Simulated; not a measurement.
# SiO2 (R32) in the unnamed code: single point with HSE06

Aim: the single point of SiO2 with HSE06.

All numbers are computed with the unnamed code; they aren't measurements. Logs are shortened: lines on timing, memory, paths and dates and some standing lists are left out, and cuts for length are marked.

**1. The crystal as given**

Symmetry: R32, No. 155, trigonal system. Conventional cell: a = 7.951 Å, b = 7.951 Å, c = 7.850 Å, α = 90.00°, β = 90.00°, γ = 120.00°. Si (site symmetry 2) has 4 O at 1.61 to 1.62 Å as nearest neighbours. Around O (site symmetry 2) lie 2 Si at 1.61 Å. Around O (site symmetry 2) lie 2 Si at 1.62 Å.

The cell comes from a database or a generator and needn't be the stable form of this composition.

**2. Single point, HSE06**

input

```
crystal:
  lattice:
    - [3.9755720963, 2.29529762, 2.6165425814]
    - [-3.9755720963, 2.29529762, 2.6165425814]
    - [0.0, -4.59059524, 2.6165425814]
  atoms:
    - { symbol: Si, position: [0.28432908, 0.5, 0.71567092] }
    - { symbol: Si, position: [0.5, 0.71567092, 0.28432908] }
    - { symbol: Si, position: [0.71567092, 0.28432908, 0.5] }
    - { symbol: O, position: [0.333518335, 0.666481665, 0.0] }
    - { symbol: O, position: [0.666481665, 0.0, 0.333518335] }
    - { symbol: O, position: [0.0, 0.333518335, 0.666481665] }
    - { symbol: O, position: [0.69051177, 0.5, 0.30948823] }
    - { symbol: O, position: [0.5, 0.30948823, 0.69051177] }
    - { symbol: O, position: [0.30948823, 0.69051177, 0.5] }
hamiltonian:
  xc: hse06
  pseudopotentials: { kind: paw }
kpoints:
  mp_grid: { grid: [4, 4, 4] }
scf:
  occupations: { method: fermi_dirac, width: 0.05 }
output:
  forces: true
  stress: true
  eigenvalues: true
```

Potentials or basis: unnamed-code PAW.

The log of the run:

```text
Warning: output.stress: scf.convergence.dr2_threshold = 1e-7 eV (the SCF's general default) is looser than the 9e-10 eV advised for a printed stress (1e-10 eV for each atom of the cell: 9). What an SCF threshold leaves in a stress goes as its square root, and in the free energy as the threshold itself, and one threshold admits the most on a small cell: of the crystals measured, under no hybrid functional and no lock of the moments, on runs that ended without the residual-converged pass, on stresses that held no estimate of that error, the worst erred by over 100 MPa in a component at 1e-7 eV an atom and by under 5 at 1e-10. Set scf.convergence.dr2_threshold to 9e-10 eV or tighter. The threshold is an SCF's pass mark: one that does not reach it within its budget of iterations ends unconverged, or closes short of it on a stop that the run arms, and scf.convergence.dr2_threshold's page says what that costs each kind of run
Warning: output.stress: scf.exx.energy_threshold = 1e-6 eV is looser than the 9e-8 eV advised for a stress under a hybrid functional (1e-8 eV for each atom of the cell: 9). Every SCF of the exchange loop can meet its threshold on dr2 while the loop round them stops early: no threshold on dr2 bounds what that leaves in the stress. Set scf.exx.energy_threshold to 9e-8 eV or tighter. The threshold is the loop's pass mark: a loop that does not reach it within its budget of cycles ends unconverged, and scf.exx.energy_threshold's page has the law
GPUs: using 1 of 1 available (devices: 1).
Engine: dft, x86_64-unknown-linux-gnu
Pseudopotentials: kind: paw
Pseudopotential: Si, paw, valence charge 4, recommended cutoff 420 eV (normal), Si.paw
Pseudopotential: O, paw, valence charge 6, recommended cutoff 420 eV (normal), O.paw
Functional definition: HSE06
  parameter a = 0.25
  parameter omega = 0.11/bohr
  exchange = pbe_x - a*pbe_x_sr(omega) + a*exact_x_sr(omega)
  correlation = pbe_c
device memory: the entry about to start is reckoned to put 1.2 GiB on a device that reports 64.2 GiB free (of which the cap on the GPU budget leaves the run 18.0 GiB)
GPU FFT provider: cuFFT
GPU libraries: cuBLAS 13.8.2, cuFFT 12.4.0, cuSOLVER 12.3.4
Crystal: 9 atoms, lattice volume = 143.258 Å³
Basis set: ecut = 420 eV, 2799 PW (Γ), exchange–correlation on 72×72×72 points (8 copies of the dense FFT grid, shifted against one another)
Bands: 33, of which v1, the nominal top of the filled ones, is band 24 counted from 1 (23 counted from 0)
Symmetry: 6 space group operations
Space group: R32 (ITA 155), of the structure as read, at distance tolerance 5.2e-5 Å
k-points: 13 of 64 (time reversal used)
Non-local potential: Si, projectors of the file, l = 0: 2, l = 1: 2, l = 2: 2
Non-local potential: O, projectors of the file, l = 0: 2, l = 1: 2, l = 2: 1
PAW form: soft (Blöchl's): semilocal exchange-correlation on the pseudo side does not see the compensation charge
PAW frozen core: Si, regenerated for the run's functional, and the local potential with it (the file was generated under x = pbe(κ = 0.804, μ = 0.2195149727645171), c = pbe(β = 0.06672455060314922))
PAW frozen core: O, regenerated for the run's functional, and the local potential with it (the file was generated under x = pbe(κ = 0.804, μ = 0.2195149727645171), c = pbe(β = 0.06672455060314922))
PAW one-centre angular grid: Si, 110 points (default); XC on 64 Gauss nodes
PAW one-centre angular grid: O, 110 points (default); XC on 96 Gauss nodes
Initial density: superposition of atomic densities (neutral atoms: chi_scale 0, normalization atom), corrected by the library's trained network
Initial wavefunctions: pseudopotential atomic-orbital guess
GPU buffer pool allocated for 46656 grid points (all kernels)
GPU transforms: local potential and band sums: pruned to the plane-wave sphere, on 36×36×36
Functional: x = pbe(κ = 0.804, μ = 0.2195149727645171), c = pbe(β = 0.06672455060314922), warm-up for x = pbe(κ = 0.804, μ = 0.2195149727645171) + 0.25 (exact − pbe) at short range (hse, ω = 0.20786987370883472 Å⁻¹), c = pbe(β = 0.06672455060314922); HSE06 as pw.x's `hse` composes it (authors' and Libxc's form: `xc: wpbeh`)
SCF iter   1: F=—  HF=-5322.011007 eV  |F-HF|=—  |Δ(HF+E_count)|=         —  Δρ=1.95e-3  dr2=4.87e-3  ethr=1.77e-3  ⟨swp⟩=11.9  Hψ=2456  notcnv=0
preconditioner: auto → none  [insulator: Δε(μ)=5.694 eV  Ē_g=16.593 eV  σ=0.050 eV  W_gap=1.00  n_scr=24 (ndim 8)  ℏωp=21.5 eV  f_vac=0.297  D(μ)=0.00/eV (n_scr^D=0)]
SCF iter   2: F=-5322.012299 eV  HF=-5322.011788 eV  |F-HF|=5.11e-4  |Δ(HF+E_count)|=   7.82e-4  Δρ=8.78e-4  dr2=4.96e-4  ethr=1.01e-5  ⟨swp⟩=5.5  Hψ=1379  notcnv=0  defer=6
SCF 1 stopped early in 2 iterations: F = -5322.012299 eV  dr2 = 4.96e-4
device memory: the entry about to start is reckoned to put 1.6 GiB on a device that reports 64.3 GiB free (of which the cap on the GPU budget leaves the run 18.0 GiB)
GPU FFT provider: cuFFT
GPU libraries: cuBLAS 13.8.2, cuFFT 12.4.0, cuSOLVER 12.3.4
Initial density: handed on by an earlier stage of this run
Initial wavefunctions: those handed on with the density
GPU buffer pool allocated for 46656 grid points (all kernels)
[... 13 lines left out ...]
SCF 2 stopped early in 6 iterations: F = -5323.065703 eV  dr2 = 4.30e-6
  Residual-converged pass: ⟨swp⟩=4.0  Hψ=1243  notcnv=0  max |occ|·‖R‖ = 6.2e-6 eV (tolerance 6.7e-6 eV)  dr2=4.38e-6  dr2_onsite=1.39e-7  max |Δocc| = 0.0e0
hybrid outer 1: dexx = +1.660e-2 eV, tail = 3.11e-5 eV
GPU FFT provider: cuFFT
GPU libraries: cuBLAS 13.8.2, cuFFT 12.4.0, cuSOLVER 12.3.4
GPU buffer pool allocated for 46656 grid points (all kernels)
GPU transforms: local potential and band sums: pruned to the plane-wave sphere, on 36×36×36
Exchange kernel: α = 0.2500, screened, ω = 0.2079 Å⁻¹, Wigner–Seitz truncation, v(0) = 1046.0785 eV·Å³, q-mesh 4×4×4, nearest image of the exchange supercell L = 21.14 Å, pair-density grid 25×25×25, without the augmentation charges, whose exchange is taken in its separable form by FFT convolution over the k-point mesh (sized by the pseudopotential files, 36×36×36 at the most), smooth part of the exact exchange by density-matrix convolution in up to 3.19 GiB of GPU memory as planned if the GPU has room (build and FFT work areas not counted)
Frozen-core exchange: fock
SCF iter   1: F=—  HF=-5323.065807 eV  |F-HF|=—  |Δ(HF+E_count)|=         —  Δρ=4.55e-5  dr2=1.44e-6  ethr=3.24e-7  ⟨swp⟩=9.0  Hψ=1159  notcnv=0
preconditioner: auto → none  [insulator: Δε(μ)=7.476 eV  Ē_g=19.059 eV  σ=0.050 eV  W_gap=1.00  n_scr=24 (ndim 8)  ℏωp=21.5 eV  f_vac=0.300  D(μ)=0.00/eV (n_scr^D=0)]
SCF iter   2: F=—  HF=-5323.065807 eV  |F-HF|=—  |Δ(HF+E_count)|=   3.67e-7  Δρ=1.66e-5  dr2=3.69e-7  ethr=2.75e-9  ⟨swp⟩=4.0  Hψ=1230  notcnv=0
SCF iter   3: F=—  HF=-5323.065807 eV  |F-HF|=—  |Δ(HF+E_count)|=   5.68e-8  Δρ=6.67e-6  dr2=7.33e-8  ethr=5.07e-10  ⟨swp⟩=3.0  Hψ=799  notcnv=0
SCF iter   4: F=—  HF=-5323.065807 eV  |F-HF|=—  |Δ(HF+E_count)|=   3.86e-7  Δρ=8.01e-6  dr2=6.83e-8  ethr=7.58e-11  ⟨swp⟩=6.2  Hψ=1439  notcnv=0  defer=25
SCF iter   5: F=-5323.065807 eV  HF=-5323.065807 eV  |F-HF|=1.02e-10  |Δ(HF+E_count)|=   2.19e-8  Δρ=7.99e-7  dr2=5.85e-10  ethr=7.58e-11  ⟨swp⟩=4.3  Hψ=1019  notcnv=0  defer=3
SCF 3 converged in 5 iterations: F = -5323.065807 eV  dr2 = 5.85e-10
  Residual-converged pass: ⟨swp⟩=3.7  Hψ=1063  notcnv=0  max |occ|·‖R‖ = 9.2e-7 eV (tolerance 9.4e-7 eV)  dr2=4.99e-10  dr2_onsite=1.29e-10  max |Δocc| = 0.0e0
hybrid outer 2: dexx = +4.005e-7 eV, tail = 6.97e-9 eV, Δε = 1.47e-3 eV (about 2.67e-5 eV left of the loop's levels), ΔF = 5.99e-3 eV/Å (tail 4.85e-4)
hybrid SCF converged: 2 outer / 11 inner (+2 warm-up), last move |dexx| = 4.00e-7 eV, tail = 6.97e-9 eV
Stability not checked: this state was not tested for a lower state beside it, because the functional holds exact exchange (a hybrid, or Hartree-Fock), whose exchange loop this test does not read (fock_operator; see scf.lower_state_search)
Free energy (F): -5323.065807 eV
Frozen-core exchange: fock
Harris-Foulkes:  -5323.065807 eV  (|F-HF|=1.02e-10)
Internal energy: -5323.065807 eV  (E = F + TS)
E sigma→0 (E₀):  -5323.065807 eV
Fermi energy:    2.795212 eV
--- Per-component energies (eV) ---
  E_band       = -394.649890
  E_kinetic    = 1214.549580
  E_local      = -3846.786316  (includes V_loc(G=0)·N_el)
  E_nonlocal   = 352.362013
  E_hartree    = 1459.354194
  E_xc         = -493.215822
  E_vxc        = -568.092922  (∫ρ·V_xc dr)
  E_exx        = -138.198721  (= α·E_x^exact, valence–valence)
  E_paw        = -2477.101535  (= ΣΔE_a)
  E_vpaw       = -189.007617  (= ΣTr[D̂ρ^β])
  E_aug_tail   = 0.015390  (compensation charges beyond the density's cutoff)
  E_ewald      = -1393.707279
  E_core_change = -0.337308  (= ΣΔE_core)
  E_smearing   = -0.000000  (= −TS)
  E_closure    = -0.000003  (closes the sum)
  Σ components = -5323.065807   (vs F -5323.065807, Δ=0.00e0)
--- Forces (eV/Å), atoms counted from 1 ---
  atom   1  Si     0.06505341     0.11267582     0.00000000
  atom   2  Si     0.06505341    -0.11267582     0.00000000
  atom   3  Si    -0.13010683     0.00000000     0.00000000
  atom   4  O      0.02546376    -0.00000000     0.00000000
  atom   5  O     -0.01273188    -0.02205227     0.00000000
  atom   6  O     -0.01273188     0.02205227     0.00000000
  atom   7  O     -0.03544429    -0.06139130     0.00000000
  atom   8  O     -0.03544429     0.06139130     0.00000000
  atom   9  O      0.07088857     0.00000000     0.00000000
  max |Σ_I F_I| component: 9.71e-17 eV/Å
--- Stress (GPa, compression-positive) ---
       -0.217848      -0.000000      -0.000000
       -0.000000      -0.217848       0.000000
       -0.000000       0.000000       0.128584
  P = ⅓ Tr σ = -0.1024 GPa (-1.024 kbar)
--- Band table (eV; the first three rows and the last of 13) ---
  k-point 0: bands = ["-21.8867", "-20.2508", "-20.2508", "-19.8042", "-19.6395", "-19.6395", "-9.6306", "-9.6306", "-6.8436", "-6.1048", "-6.1048", "-5.6615", "-4.9537", "-3.7335", "-3.7335", "-2.8424", "-2.7879", "-2.7879", "-2.7778", "-1.8649", "-1.8649", "-1.3594", "-1.3594", "-0.9994", "6.4769", "10.1025", "10.4119", "10.5983", "10.5983", "11.2826", "11.2826", "12.0490", "12.0934"]
  k-point 1: bands = ["-21.7790", "-20.6311", "-20.0314", "-19.7779", "-19.6900", "-19.5907", "-10.0196", "-8.9261", "-6.8369", "-6.2597", "-6.0426", "-5.7627", "-4.9234", "-3.7816", "-3.5960", "-3.1693", "-2.7793", "-2.7715", "-2.6890", "-1.9269", "-1.8543", "-1.6780", "-1.2123", "-1.0912", "7.0471", "9.6095", "10.2174", "10.7572", "10.9251", "11.2861", "11.7241", "12.1305", "12.1876"]
  k-point 2: bands = ["-21.6260", "-20.8951", "-19.9805", "-19.7416", "-19.6878", "-19.5975", "-10.1337", "-8.3929", "-6.9094", "-6.3652", "-6.0247", "-5.8979", "-4.8985", "-3.8065", "-3.4680", "-3.4464", "-2.7455", "-2.7176", "-2.6480", "-2.0819", "-1.8831", "-1.8280", "-1.2932", "-1.0423", "8.2131", "8.5431", "9.9014", "10.6738", "11.5439", "11.5755", "12.1124", "12.1427", "12.3075"]
  k-point 12: bands = ["-20.9494", "-20.9042", "-20.9042", "-19.7490", "-19.5976", "-19.5976", "-8.7771", "-7.9527", "-7.9527", "-6.6929", "-5.9614", "-5.9614", "-4.8835", "-3.9504", "-3.4754", "-3.4754", "-3.2211", "-2.2154", "-2.2154", "-2.0160", "-2.0160", "-2.0124", "-1.8073", "-1.8073", "9.4425", "10.0148", "10.5819", "10.5819", "11.1172", "11.1172", "11.9706", "12.1979", "13.2667"]
```

Wall time 24 s (1 × NVIDIA H100 80GB HBM3 with 2 threads of AMD EPYC 7R13 (Zen 3), shared host); peak memory 2.3 GiB.

Results:

| Quantity | Value |
| --- | --- |
| Free energy | -5323.0658 eV |
| Pressure | -0.1 GPa |
| Largest force | 0.130 eV/Å |
| Band gap on the k mesh | 7.48 eV, direct |

Forces on the atoms (eV/Å):
```
Si   0.065  0.113  0.000
Si   0.065 -0.113  0.000
Si  -0.130  0.000  0.000
O    0.025  0.000  0.000
O   -0.013 -0.022  0.000
O   -0.013  0.022  0.000
O   -0.035 -0.061  0.000
O   -0.035  0.061  0.000
O    0.071  0.000  0.000
```

Stress tensor (GPa, compression positive):
```
-0.22  0.00  0.00
 0.00 -0.22  0.00
 0.00  0.00  0.13
```

Caveat: the pressure holds a Pulay correction of +0.3 GPa for the finite cutoff; the PAW data sets come from PBE, with cores solved anew for the run's functional, which leaves a small shift of forces and pressure; the thresholds are loose for stress.
